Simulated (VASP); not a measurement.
# WS2 in VASP: further runs

Runs on WS2. Level: PBE+D3(BJ). Tasks: relaxation of cell and atoms.

Program: VASP 6.6.1. These are calculated values, not measurements. Logs are shortened: lines on timing, memory, paths and dates and some standing lists are left out, and cuts for length are marked.

### Step 1. The slab as given

The cell holds a slab with vacuum, 9 atoms: a = 3.180 Å, b = 3.180 Å, c = 33.625 Å, α = 90.00°, β = 90.00°, γ = 120.00°.

### Step 2. Relaxation of cell and atoms, PBE+D3(BJ)

The input, INCAR:

```
SYSTEM = WS2
PREC = Accurate ; ENCUT = 600
EDIFF = 1E-6 ; ISMEAR = 0
SIGMA = 0.03 ; LREAL = .FALSE.
LASPH = .TRUE. ; NELM = 80
ALGO = Normal ; ISIF = 3
LWAVE = .FALSE. ; LCHARG = .FALSE.
GGA = PE ; IVDW = 12
IBRION = 2 ; NSW = 90
EDIFFG = -0.01 ; LATTICE_CONSTRAINTS = .TRUE. .TRUE. .FALSE.
KPAR = 4
```

The input, KPOINTS:

```
Automatic mesh
0
G
  12 12 1
  0 0 0
```

The input, POSCAR:

```
WS2
1.0
    3.1800000000      0.0000000000      0.0000000000
   -1.5900000000      2.7539607800      0.0000000000
    0.0000000000      0.0000000000     33.6250000000
S W
6 3
Direct
    0.3333333300      0.6666666700      0.2676579900
    0.3333333300      0.6666666700      0.3605948000
    0.6666666700      0.3333333300      0.4535316000
    0.6666666700      0.3333333300      0.5464684000
    0.3333333300      0.6666666700      0.6394052000
    0.3333333300      0.6666666700      0.7323420100
    0.6666666700      0.3333333300      0.3141263900
    0.3333333300      0.6666666700      0.5000000000
    0.6666666700      0.3333333300      0.6858736100
```

Potentials or basis: VASP PAW PBE potentials, release 64 (S, W_sv).

Started as:

```
> cat potpaw_PBE.64/S/POTCAR potpaw_PBE.64/W_sv/POTCAR > POTCAR
> mpirun -np 4 vasp_std > vasp.out
```

OUTCAR:

```text
SYSTEM = WS2
   PREC = Accurate
   ENCUT = 600
   EDIFF = 1E-6
   ISMEAR = 0
   LREAL = .FALSE.
   LASPH = .TRUE.
   NELM = 80
   ISIF = 3
   GGA = PE
   IVDW = 12
   IBRION = 2
   NSW = 90
   EDIFFG = -0.01
 IVDW          = 12

 ion  position               nearest neighbor table
   1  0.333  0.667  0.268-   7 2.41   7 2.41   7 2.41
   2  0.333  0.667  0.361-   7 2.41   7 2.41   7 2.41
   3  0.667  0.333  0.454-   8 2.41   8 2.41   8 2.41
   4  0.667  0.333  0.546-   8 2.41   8 2.41   8 2.41
   5  0.333  0.667  0.639-   9 2.41   9 2.41   9 2.41
   6  0.333  0.667  0.732-   9 2.41   9 2.41   9 2.41
   7  0.667  0.333  0.314-   1 2.41   1 2.41   1 2.41   2 2.41   2 2.41   2 2.41
   8  0.333  0.667  0.500-   3 2.41   4 2.41   3 2.41   4 2.41   3 2.41   4 2.41
   9  0.667  0.333  0.686-   6 2.41   6 2.41   6 2.41   5 2.41   5 2.41   5 2.41

  LATTYP: Found a hexagonal cell.
 ALAT       =     3.1800000000
 C/A-ratio  =    10.5738993711

  Lattice vectors:

 A1 = (   3.1800000000,   0.0000000000,   0.0000000000)
 A2 = (  -1.5900000000,   2.7539607800,   0.0000000000)
 A3 = (   0.0000000000,   0.0000000000,  33.6250000000)

Analysis of symmetry for initial positions (statically):
=====================================================================
 Subroutine PRICEL returns:
 Original cell was already a primitive cell.

 Routine SETGRP: Setting up the symmetry group for a
 hexagonal supercell.

 Subroutine GETGRP returns: Found 12 space group operations
 (whereof 12 operations were pure point group operations)
 out of a pool of 24 trial point group operations.

The static configuration has the point symmetry D_3h.

Analysis of symmetry for dynamics (positions and initial velocities):
=====================================================================
 Subroutine PRICEL returns:
 Original cell was already a primitive cell.

 Routine SETGRP: Setting up the symmetry group for a
 hexagonal supercell.

 Subroutine GETGRP returns: Found 12 space group operations
 (whereof 12 operations were pure point group operations)
 out of a pool of 24 trial point group operations.

The dynamic configuration has the point symmetry D_3h.

 Subroutine INISYM returns: Found 12 space group operations
 (whereof 12 operations are pure point group operations),
 and found     1 'primitive' translations

----------------------------------------------------------------------------------------

                                     Primitive cell

  volume of cell :     294.4741

  direct lattice vectors                    reciprocal lattice vectors
     3.180000000  0.000000000  0.000000000     0.314465409  0.181556689  0.000000000
    -1.590000000  2.753960780  0.000000000     0.000000000  0.363113377  0.000000000
     0.000000000  0.000000000 33.625000000     0.000000000  0.000000000  0.029739777

  length of vectors
     3.180000000  3.179999997 33.625000000     0.363113377  0.363113377  0.029739777

  position of ions in fractional coordinates (direct lattice)
     0.333333330  0.666666670  0.267657990
     0.333333330  0.666666670  0.360594800
     0.666666670  0.333333330  0.453531600
     0.666666670  0.333333330  0.546468400
     0.333333330  0.666666670  0.639405200
     0.333333330  0.666666670  0.732342010
     0.666666670  0.333333330  0.314126390
     0.333333330  0.666666670  0.500000000
     0.666666670  0.333333330  0.685873610

  ion indices of the primitive-cell ions
   primitive index   ion index
                 1           1
                 2           2
                 3           3
                 4           4
                 5           5
                 6           6
                 7           7
                 8           8
                 9           9

----------------------------------------------------------------------------------------

 KPOINTS: Automatic mesh

Automatic generation of k-mesh.
 Grid dimensions read from file:
 generate k-points for:   12   12    1

 Generating k-lattice:

  Cartesian coordinates                     Fractional coordinates (reciprocal lattice)
     0.026205451  0.015129724  0.000000000     0.083333333  0.000000000  0.000000000
     0.000000000  0.030259448  0.000000000     0.000000000  0.083333333  0.000000000
     0.000000000  0.000000000  0.029739777     0.000000000  0.000000000  1.000000000

  Length of vectors
     0.030259448  0.030259448  0.029739777

  Shift w.r.t. Gamma in fractional coordinates (k-lattice)
     0.000000000  0.000000000  0.000000000

 Subroutine IBZKPT returns following result:
 ===========================================

 Found     19 irreducible k-points:

 Following reciprocal coordinates:
            Coordinates               Weight
  0.000000  0.000000  0.000000      1.000000
  0.083333  0.000000  0.000000      6.000000
  0.166667 -0.000000  0.000000      6.000000
  0.250000  0.000000  0.000000      6.000000
  0.333333  0.000000  0.000000      6.000000
  0.416667 -0.000000  0.000000      6.000000
[... 11 lines left out ...]
  0.333333  0.250000  0.000000     12.000000
  0.333333  0.333333  0.000000      2.000000
   k-points           NKPTS =     19   k-points in BZ     NKDIM =     19   number of bands    NBANDS=     46
   number of dos      NEDOS =    301   number of ions     NIONS =      9
   total plane-waves  NPLWV = 211680
   dimension x,y,z NGX =    28 NGY =   28 NGZ =  270
   dimension x,y,z NGXF=    56 NGYF=   56 NGZF=  540
   ions per type =               6   3
   NGX,Y,Z   is equivalent  to a cutoff of  14.64, 14.64, 13.35 a.u.
   NGXF,Y,Z  is equivalent  to a cutoff of  29.28, 29.28, 26.70 a.u.
 SYSTEM =  WS2
   PREC   = accura    normal or accurate (medium, high low for compatibility)
   ISTART =      0    job   : 0-new  1-cont  2-samecut
   ICHARG =      2    charge: 1-file 2-atom 10-const
   ISPIN  =      1    spin polarized calculation?
   LNONCOLLINEAR =      F non collinear calculations
   LSORBIT =      F    spin-orbit coupling
   LASPH  =      T    aspherical Exc in radial PAW
   ENCUT  =  600.0 eV  44.10 Ry    6.64 a.u.   6.35  6.35 67.16*2*pi/ulx,y,z
   NELM   =     80;   NELMIN=  2; NELMDL= -5     # of ELM steps
   EDIFF  = 0.1E-05   stopping-criterion for ELM
   LREAL  =      F    real-space projection
   EDIFFG = -.1E-01   stopping-criterion for IOM
   NSW    =     90    number of steps for IOM
   IBRION =      2    ionic relax: 0-MD 1-quasi-New 2-CG
   NFREE  =      1    steps in history (QN), initial steepest desc. (CG)
   ISIF   =      3    stress and relaxation
   ISYM   =      2    0-nonsym 1-usesym 2-fastsym
   POTIM  = 0.5000    time-step for ionic-motion
   TEBEG  =    0.0;   TEEND  =   0.0 temperature during run
   PSTRESS=    0.0 pullay stress
   NELECT =      78.0000    total number of electrons
   NUPDOWN=      -1.0000    fix difference up-down
   EMIN   =  10.00;   EMAX   =-10.00  energy-range for DOS
   EFERMI =   0.00;   METHOD = LEGACY
   ISMEAR =     0;   SIGMA  =   0.03  broadening in eV -4-tet -1-fermi 0-gaus
   EFERMI_NEDOS =   21; number of points for ismear=-14 and -15
   IALGO  =     38    algorithm
   IMIX   =      4    mixing-type and parameters
     AMIX     =   0.40;   BMIX     =  1.00
     AMIX_MAG =   1.60;   BMIX_MAG =  1.00
  volume/ion in A,a.u.               =      32.72       220.80
  Fermi-wavevector in a.u.,A,eV,Ry     =   1.051374  1.986809 15.039712  1.105388
  Thomas-Fermi vector in A             =   2.186415
   LORBIT       =      0    0 simple, 1 ext, 2 COOP (PROOUT), +10 PAW based schemes
   GGA     = PE    functional components
   LHFCALC =     F    Hartree Fock is set to
   AEXX    =    0.0000 exact exchange contribution
   IVDW    =    12    specifies the selected vdW correction
   LEPSILON=     F    determine dielectric tensor
   LRPA    =     F    only Hartree local field effects (RPA)
 conjugate gradient relaxation of ions
 non-spin polarized calculation
 Gauss-broadening in eV      SIGMA  =   0.03
  energy-cutoff  :      600.00
  volume of cell :      294.47
 maximum number of plane-waves:      9907
 NGX is ok and might be reduce to    28
   NGX = 13   NGY = 13   NGZ =135

--------------------------------------- Ionic step        1  -------------------------------------------

 number of electron      77.9999997 magnetization

 Free energy of the ion-electron system (eV)
  ---------------------------------------------------
  ext. energy  EPLUGINS =         0.00000000
  ---------------------------------------------------
  free energy    TOTEN  =       -70.95141093 eV

  energy without entropy =      -70.95141093  energy(sigma->0) =      -70.95141093

------------------------ aborting loop because EDIFF is reached ----------------------------------------

 Edisp (eV)   -3.39301

 E8    (eV) :    -1.4572

  FORCE on cell =-STRESS in cart. coord.  units (eV):
  Direction    XX          YY          ZZ          XY          YZ          ZX
  --------------------------------------------------------------------------------------
  -------------------------------------------------------------------------------------
  Total      -1.91610    -1.91610     0.20834     0.00000     0.00000     0.00000
  in kB     -10.42516   -10.42516     1.13355     0.00000     0.00000     0.00000
  external pressure =       -6.57 kB  Pullay stress =        0.00 kB
[... 118 lines left out ...]
  FREE ENERGIE OF THE ION-ELECTRON SYSTEM (eV)
  ---------------------------------------------------
  free  energy   TOTEN  =       -74.3598620502 eV

  energy  without entropy=      -74.3598620502  energy(sigma->0) =      -74.35986205

[... ionic steps 4 to 25 ...]

--------------------------------------- Ionic step       26  -------------------------------------------

 number of electron      77.9999997 magnetization

------------------------ aborting loop because EDIFF is reached ----------------------------------------

 Edisp (eV)   -3.52044

 E8    (eV) :    -1.5124
[... 83 lines left out ...]
  energy  without entropy=      -74.3792250066  energy(sigma->0) =      -74.37922501

--------------------------------------- Ionic step       28  -------------------------------------------

 number of electron      77.9999997 magnetization

 Free energy of the ion-electron system (eV)
  ---------------------------------------------------
  ext. energy  EPLUGINS =         0.00000000
  ---------------------------------------------------
  free energy    TOTEN  =       -70.85991902 eV

  energy without entropy =      -70.85991902  energy(sigma->0) =      -70.85991902

 E-fermi :   2.0303     XC(G=0):  -6.3248

 val. band max:        1.7659079341   @ k =   0.0000   0.0000   0.0000
 cond. band min:       2.9159565706   @ k =   0.1667   0.1667   0.0000
 fundamental gap:      1.1500486365
 Fermi energy:         2.0302756499

 k-point     1 :       0.0000    0.0000    0.0000
  band No.  band energies     occupation
      1     -72.7705      2.00000
      2     -72.7683      2.00000
      3     -72.7683      2.00000
      4     -37.0263      2.00000
      5     -37.0233      2.00000
      6     -37.0233      2.00000
[... 960 lines left out ...]
  FREE ENERGIE OF THE ION-ELECTRON SYSTEM (eV)
  ---------------------------------------------------
  free  energy   TOTEN  =       -74.3792292982 eV

  energy  without entropy=      -74.3792292982  energy(sigma->0) =      -74.37922930

 reached required accuracy - stopping structural energy minimisation
```

Run time: 19 min. Hardware: 4 MPI ranks of Intel Xeon 6975P-C (Granite Rapids), shared host; peak memory 0.69 GiB.

What came out:

```yaml
Free_energy: -74.3792 eV
Relaxed_volume: 32.23 Å³/atom
Relaxed_cell: a = 3.156 Å, b = 3.156 Å, c = 33.625 Å, α = 90.00°, β = 90.00°, γ = 120.00°
Space_group_after_relaxing_to_0.05_Å: P-6m2 (No. 187)
Energy_gained_by_relaxing: 3.9 meV/atom
Ionic_steps: 28
Largest_force_after_relaxing: 0.009 eV/Å
Band_gap_on_the_k_mesh: 1.15 eV, indirect (least direct gap 1.86 eV)
Dispersion_energy_per_atom: -0.391 eV
```

Forces on the atoms (eV/Å):
```
S    0.000  0.000 -0.009
S    0.000  0.000  0.002
S    0.000  0.000 -0.001
S    0.000  0.000  0.001
S    0.000  0.000 -0.002
S    0.000  0.000  0.009
W    0.000  0.000  0.005
W    0.000  0.000  0.000
W    0.000  0.000 -0.005
```

The path:
```tsv
step	energy change (eV)	largest force (eV/Å)	pressure (GPa)	volume (Å³)
1	0.0000	0.1502	-0.66	294.47
2	-0.0121	0.2780	0.78	288.46
3	-0.0154	0.2369	0.31	290.35
4	-0.0221	0.0257	-0.17	289.75
5	-0.0221	0.0260	-0.18	289.74
6	-0.0222	0.0272	-0.17	289.74
7	-0.0227	0.0376	-0.16	289.73
8	-0.0235	0.0578	-0.15	289.70
9	-0.0248	0.0983	-0.13	289.65
10	-0.0261	0.2085	-0.08	289.55
11	-0.0261	0.2065	-0.08	289.55
12	-0.0262	0.2052	-0.08	289.55
13	-0.0264	0.2013	-0.08	289.56
14	-0.0267	0.1913	-0.08	289.57
15	-0.0274	0.1726	-0.08	289.59
16	-0.0287	0.1470	-0.09	289.62
17	-0.0307	0.1159	-0.10	289.69
18	-0.0326	0.1207	-0.10	289.84
19	-0.0326	0.1406	-0.11	289.86
20	-0.0336	0.1139	-0.08	289.88
21	-0.0346	0.0348	0.01	289.93
22	-0.0346	0.0462	-0.01	289.92
23	-0.0346	0.0439	0.00	289.92
24	-0.0347	0.0272	-0.01	289.96
25	-0.0347	0.0258	-0.01	290.01
26	-0.0348	0.0114	0.00	290.03
27	-0.0348	0.0134	0.01	290.06
28	-0.0348	0.0094	0.00	290.05
```

Final structure:
```
CELL_PARAMETERS angstrom
3.15604 0.00000 0.00000
-1.57802 2.73321 0.00000
0.00000 0.00000 33.62500
ATOMIC_POSITIONS crystal
S 0.33333 0.66667 0.27232
S 0.33333 0.66667 0.36603
S 0.66667 0.33333 0.45318
S 0.66667 0.33333 0.54682
S 0.33333 0.66667 0.63397
S 0.33333 0.66667 0.72768
W 0.66667 0.33333 0.31920
W 0.33333 0.66667 0.50000
W 0.66667 0.33333 0.68080
```

Caveat: spin-orbit coupling is left out, which moves the levels of the heavy elements.

### Step 3. Relaxation of cell and atoms, PBE+D3(BJ)

This run uses another cell than the first one, of 32.23 Å³/atom, 0.985 times its volume.

The input, INCAR:

```
SYSTEM = WS2
PREC = Accurate ; ENCUT = 600
EDIFF = 1E-7 ; ISMEAR = 0
SIGMA = 0.03 ; LREAL = .FALSE.
LASPH = .TRUE. ; NELM = 80
ALGO = Normal ; ISIF = 3
LWAVE = .FALSE. ; LCHARG = .FALSE.
GGA = PE ; IVDW = 12
IBRION = 2 ; NSW = 90
EDIFFG = -0.005 ; LATTICE_CONSTRAINTS = .TRUE. .TRUE. .FALSE.
KPAR = 4
```

KPOINTS is that of step 2.

The input, POSCAR:

```
WS2                                     
1.0
    3.1560364059      0.0000000000      0.0000000000
   -1.5780182030      2.7332076989      0.0000000000
    0.0000000000      0.0000000000     33.6250000000
  S               W             
     6     3
Direct
     0.3333333300000021    0.6666666699999979    0.2723164692308289
     0.3333333300000021    0.6666666699999979    0.3660331829280723
     0.6666666699999979    0.3333333300000021    0.4531822356613548
     0.6666666699999979    0.3333333300000021    0.5468177643386450
     0.3333333300000021    0.6666666699999979    0.6339668170719275
     0.3333333300000021    0.6666666699999979    0.7276835307691709
     0.6666666699999979    0.3333333300000021    0.3191977893867176
     0.3333333300000021    0.6666666699999979    0.5000000000000000
     0.6666666699999979    0.3333333300000021    0.6808022106132822
```

Potentials or basis: VASP PAW PBE potentials, release 64 (S, W_sv).

Started as:

```
> cat potpaw_PBE.64/S/POTCAR potpaw_PBE.64/W_sv/POTCAR > POTCAR
> mpirun -np 4 vasp_std > vasp.out
```

OUTCAR:

```text
SYSTEM = WS2
   PREC = Accurate
   ENCUT = 600
   EDIFF = 1E-7
   ISMEAR = 0
   LREAL = .FALSE.
   LASPH = .TRUE.
   NELM = 80
   ISIF = 3
   GGA = PE
   IVDW = 12
   IBRION = 2
   NSW = 90
   EDIFFG = -0.005
 IVDW          = 12

 ion  position               nearest neighbor table
   1  0.333  0.667  0.272-   7 2.41   7 2.41   7 2.41
   2  0.333  0.667  0.366-   7 2.41   7 2.41   7 2.41
   3  0.667  0.333  0.453-   8 2.41   8 2.41   8 2.41
   4  0.667  0.333  0.547-   8 2.41   8 2.41   8 2.41
   5  0.333  0.667  0.634-   9 2.41   9 2.41   9 2.41
   6  0.333  0.667  0.728-   9 2.41   9 2.41   9 2.41
   7  0.667  0.333  0.319-   2 2.41   2 2.41   2 2.41   1 2.41   1 2.41   1 2.41
   8  0.333  0.667  0.500-   3 2.41   4 2.41   3 2.41   4 2.41   3 2.41   4 2.41
   9  0.667  0.333  0.681-   5 2.41   5 2.41   5 2.41   6 2.41   6 2.41   6 2.41

  LATTYP: Found a hexagonal cell.
 ALAT       =     3.1560364059
[... 190 lines left out ...]
  ---------------------------------------------------
  free energy    TOTEN  =       -70.85958876 eV

  energy without entropy =      -70.85958876  energy(sigma->0) =      -70.85958876

------------------------ aborting loop because EDIFF is reached ----------------------------------------

 Edisp (eV)   -3.51931

 E8    (eV) :    -1.5119
[... 85 lines left out ...]
--------------------------------------- Ionic step        3  -------------------------------------------

 number of electron      77.9999997 magnetization

 Free energy of the ion-electron system (eV)
  ---------------------------------------------------
  ext. energy  EPLUGINS =         0.00000000
  ---------------------------------------------------
  free energy    TOTEN  =       -70.85982197 eV

  energy without entropy =      -70.85982197  energy(sigma->0) =      -70.85982197

 E-fermi :   2.0334     XC(G=0):  -6.3148

 val. band max:        1.7656195739   @ k =   0.0000   0.0000   0.0000
 cond. band min:       2.9154312034   @ k =   0.1667   0.1667   0.0000
 fundamental gap:      1.1498116294
 Fermi energy:         2.0334302004

 k-point     1 :       0.0000    0.0000    0.0000
  band No.  band energies     occupation
      1     -72.7712      2.00000
      2     -72.7690      2.00000
      3     -72.7690      2.00000
      4     -37.0269      2.00000
      5     -37.0238      2.00000
      6     -37.0238      2.00000
[... 960 lines left out ...]
  FREE ENERGIE OF THE ION-ELECTRON SYSTEM (eV)
  ---------------------------------------------------
  free  energy   TOTEN  =       -74.3789018361 eV

  energy  without entropy=      -74.3789018361  energy(sigma->0) =      -74.37890184

 reached required accuracy - stopping structural energy minimisation
```

Wall time 3.9 min (4 MPI ranks of Intel Xeon 6975P-C (Granite Rapids), shared host); peak memory 0.68 GiB.

Results:

```yaml
Free_energy: -74.3789 eV
Energy_gained_by_relaxing: 0.0 meV/atom
Ionic_steps: 3
Band_gap_on_the_k_mesh: 1.15 eV, indirect (least direct gap 1.86 eV)
Dispersion_energy_per_atom: -0.391 eV
```

Forces in eV/Å, atoms in the order of the input:
```
S    0.000  0.000 -0.003
S    0.000  0.000  0.002
S    0.000  0.000  0.000
S    0.000  0.000  0.000
S    0.000  0.000 -0.002
S    0.000  0.000  0.003
W    0.000  0.000 -0.001
W    0.000  0.000  0.000
W    0.000  0.000  0.001
```

Final structure:
```
S W
1.0
     3.15613    0.00000    0.00000
    -1.57806    2.73328    0.00000
     0.00000    0.00000   33.62500
S W
6 3
Direct
  0.33333 0.66667 0.27231
  0.33333 0.66667 0.36603
  0.66667 0.33333 0.45318
  0.66667 0.33333 0.54682
  0.33333 0.66667 0.63397
  0.33333 0.66667 0.72769
  0.66667 0.33333 0.31920
  0.33333 0.66667 0.50000
  0.66667 0.33333 0.68080
```

Caveat: spin-orbit coupling is left out, which moves the levels of the heavy elements.

(Part 1 of 2 ends here.)
